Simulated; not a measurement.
## Cu: other elements on the same sites

Method: DFT PBE, scalar-relativistic, plane waves, PAW. Settings: 420 eV cutoff, 18×18×6 k-mesh, Gaussian smearing of 0.10 eV, no spin polarisation.

Reference structure (relaxed):

```
Cu
1.0
     2.56704    0.00000    0.00000
    -1.28352    2.22312    0.00000
     0.00000    0.00000    8.38656
Cu
4
Direct
  0.00000 0.00000 0.00000
  0.33333 0.66667 0.25000
  0.00000 0.00000 0.50000
  0.66667 0.33333 0.75000
```

Each substitution replaces an element on all its sites; cell and atoms are then relaxed within the symmetry of the start. The crystals needn't be the stable forms of their compositions. Lengths are those of the primitive cell. Mesh and smearing follow each crystal's size and gap, and collinear spin was kept, from parallel moments, in Ni alone; the others ran without spin polarisation.

Spin-orbit coupling is left out, which matters for the bands and energies of heavy elements.

Give the relaxed structure after Cu→Sn.

```
Sn
1.0
     3.41254    0.00000    0.00000
    -1.70627    2.95535    0.00000
     0.00000    0.00000   11.10614
Sn
4
Direct
  0.00000 0.00000 0.00000
  0.33333 0.66667 0.25000
  0.00000 0.00000 0.50000
  0.66667 0.33333 0.75000
```
It takes space group P6_3/mmc (No. 194, hexagonal). Conventional cell: a = 3.413 Å, b = 3.413 Å, c = 11.106 Å, α = 90.00°, β = 90.00°, γ = 120.00°. Sn (site symmetry -3m) is surrounded by 12 Sn at 3.40 to 3.41 Å. Sn (site symmetry -6m2) is surrounded by 12 Sn at 3.40 to 3.41 Å.

Give the relaxed structure after Cu→Tl.

```
Tl
1.0
     3.55116    0.00000    0.00000
    -1.77558    3.07540    0.00000
     0.00000    0.00000   11.43087
Tl
4
Direct
  0.00000 0.00000 0.00000
  0.33333 0.66667 0.25000
  0.00000 0.00000 0.50000
  0.66667 0.33333 0.75000
```
Symmetry: P6_3/mmc, No. 194, hexagonal system. Conventional cell: a = 3.551 Å, b = 3.551 Å, c = 11.431 Å, α = 90.00°, β = 90.00°, γ = 120.00°. Tl (site symmetry -3m) has 12 Tl at 3.52 to 3.55 Å as nearest neighbours. Tl (site symmetry -6m2) has 12 Tl at 3.52 to 3.55 Å as nearest neighbours.

Time and hardware: 5 of the runs behind this (PBE cell relaxation; inputs of 4 atoms) took 22 s to 3.3 min of wall time each (median 39 s), on one thread of Arm Neoverse V1 or Intel Xeon Platinum 8488C (Sapphire Rapids). Launch command: `dft run input.yaml --threads 1 --pin off --max-ram 2560MiB --backend cpu --events-out ev --progress --plain --runs-dir out`. The hosts were shared, and the program was a development build.
